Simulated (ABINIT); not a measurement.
Crystal: TiSi.

```xyz
2
Lattice="3.7989 0.0000 0.0000 0.0000 1.8067 2.1395 0.0000 -1.8067 2.1395" Properties=species:S:1:pos:R:3 pbc="T T T"
Ti    0.0000    0.0000    0.1919
Si    1.8995    0.0000    2.3819
```

The cell comes from a database or a generator and needn't be the stable form of this composition.

- Program: ABINIT 10.8.3 (patched build)
- Task: single point
- Functional: PBE
- Potentials or basis: JTH PAW PBE v2.0
- Cutoff: 408 eV
- k mesh: 7 × 10 × 10
- Occupations: fermi-dirac, width 0.05 eV
- Spin: no spin polarisation

On this cell: pressure 0.1 GPa; largest force 0.044 eV/Å; band gap on the k mesh none (metal or under the smearing width).

The same run follows on a disturbed copy (atoms moved at random, drawn with an rms of 0.05 Å):

```
Ti Si
1.0
     3.79895    0.00000    0.00000
     0.00000    1.80670    2.13948
     0.00000   -1.80670    2.13948
Ti Si
1 1
Cartesian
  0.0070 -0.0256 0.2241
  1.9107 -0.0177 2.3994
```

What changes?

The energy (extrapolated to zero smearing) moves by -0.1 meV/atom; pressure 0.1 GPa; largest force 0.069 eV/Å; band gap on the k mesh none (metal or under the smearing width).

Forces on the atoms (eV/Å):
```
Ti   0.036  0.050  0.031
Si  -0.036 -0.050 -0.031
```

Stress tensor (GPa, compression positive):
```
 0.73  0.01  0.01
 0.01  0.44  0.00
 0.01  0.00 -0.93
```

Cost: of two timed runs behind this (PBE single point; inputs of 2 atoms), the shorter needed 82 s of wall time and the longer 3.2 min, on one thread of Intel Xeon Platinum 8488C (Sapphire Rapids). Launch command: `abinit run.abi > log 2>&1`. The hosts were shared, so the times are rough.
